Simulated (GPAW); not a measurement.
Write an ASE script for GPAW 26.7.0 that does the following.

```yaml
Task: relaxation of cell and atoms
Functional: r4SCAN
Potentials_or_basis: GPAW PAW data sets (gpaw-data 1.2.1)
Cutoff: 600 eV
Basis: pw
k_mesh: 6 × 6 × 3
Occupations: fermi-dirac, width 0.05 eV
Spin: no spin polarisation
Target_pressure: 10 GPa
Maxiter: 150
Optimizer: BFGS
Fmax: 0.02 eV/Å
Max_steps: 60
Target_pressure: 10 GPa
Convergence: density=1e-06 energy=1e-06 eigenstates=1e-10
```

The structure of GaP lies in GaP.xyz:

```xyz
4
Lattice="3.8417188846 0.0000000000 0.0000000000 -1.9208594423 3.3270261483 0.0000000000 0.0000000000 0.0000000000 6.3329327300" Properties=species:S:1:pos:R:3 pbc="T T T"
Ga    -0.0000000002      2.2180174323      0.0003450815
Ga     1.9208594425      1.1090087160      3.1668114465
P     -0.0000000002      2.2180174323      2.3681717595
P      1.9208594425      1.1090087160      5.5346381245
```

Measurements of this composition are mostly on another form, of space group No. 216.

One way to write it, as run:

run.py

```python
from ase.filters import FrechetCellFilter
from ase.io import read, write
from ase.optimize import BFGS
from ase.units import GPa
from gpaw import GPAW, PW

atoms = read('GaP.xyz')

calc = GPAW(mode=PW(600),
            xc='MGGA_X_R4SCAN+MGGA_C_R2SCAN',
            kpts={'size': (6, 6, 3), 'gamma': True},
            occupations={'name': 'fermi-dirac', 'width': 0.05},
            nbands=18,
            convergence={'density': 1e-06, 'energy': 1e-06, 'eigenstates': 1e-10},
            maxiter=150,
            txt='gpaw.txt')
atoms.calc = calc
opt = BFGS(FrechetCellFilter(atoms, scalar_pressure=10 * GPa), trajectory='relax.traj', logfile='-')
done = opt.run(fmax=0.02, steps=60)
calc.write('gs.gpw')
write('result.traj', atoms)
print('Converged:', done)
print('Cell:', atoms.cell.cellpar().round(4))
print('Volume:', round(atoms.get_volume(), 4))
print(atoms.get_scaled_positions().round(5))
```

Potentials or basis: GPAW PAW data sets (gpaw-data 1.2.1), pw.

Command:

```sh
$ OMP_NUM_THREADS=1 python run.py
```

Results of the run:

```
Relaxed volume                                         : 18.72 Å³/atom
Relaxed cell                                           : a = 3.742 Å, b = 3.742 Å, c = 6.177 Å, α = 90.00°, β = 90.00°, γ = 120.00°
Space group after relaxing (to 0.05 Å)                 : P6_3mc (No. 186)
Energy change on relaxing (the enthalpy is what falls) : +48.3 meV/atom
Ionic steps                                            : 20
Pressure after relaxing                                : 10.0 GPa
Largest force after relaxing                           : 0.006 eV/Å
Band gap on the k mesh                                 : 1.68 eV, indirect (least direct gap 1.99 eV)
```

Caveat: the data sets keep Ga 3d, Li 1s and Be 1s frozen, and some such compounds lay over 1.5 % in volume off other programs; the real-space grid changes only in steps as the cell moves; the PAW data sets were made with another functional, which shifts forces and pressure a little; an odd mesh through Γ misses points on the zone boundary, where band edges often lie.

Wall time 21 min on 1 thread of Arm Neoverse V2 (shared host), peak memory 1.1 GiB.
